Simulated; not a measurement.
EuN: the effect of starting spin order

The system is EuN.

```
CELL_PARAMETERS angstrom
0.00000 2.50700 2.50700
2.50700 0.00000 2.50700
2.50700 2.50700 0.00000
ATOMIC_POSITIONS crystal
Eu 0.00000 0.00000 0.00000
N 0.50000 0.50000 0.50000
```

Alike in all runs:

| Item | Value |
| --- | --- |
| Program | unnamed code |
| Task | single point |
| Functional | PBE |
| Potentials or basis | built-in PAW |
| Cutoff | 420 eV (not typed: the program's choice for these potentials) |
| k mesh | 9 × 9 × 9 |
| Occupations | fermi-dirac, width 0.05 eV |

```csv
starting spin order,spin,starting moments,energy over the lowest run (meV/atom),pressure (GPa),final net moment (μB),final largest site moment (μB)
spin off,no spin polarisation,-,?,?,?,?
fm,"collinear spin, ferromagnetic start","[7.0, 0.0] μB",0.0,2.0,6.00,6.15
random,"collinear spin, random start","[7.54, 0.0] μB",0.0,2.0,6.00,6.15
```

What does the run with starting spin order spin off give?

Energy over the lowest run 3096.6 meV/atom; pressure -9.0 GPa; final net moment 0.00 μB; final largest site moment 0.00 μB.

Caveats: a cell with one magnetic atom can't hold antiferromagnetic order, which such compounds often take (some runs).

Timing: 3 timed runs behind this (PBE single point; inputs of 2 atoms) needed 0.97 to 4.1 s of wall time each, on 2 threads of Arm Neoverse V1. Launch command: `dft run input.yaml --threads 2 --pin off --max-ram 5632MiB --backend cpu --events-out ev --progress --plain --runs-dir out`. The hosts were shared, so the times are rough. The program was a development build.
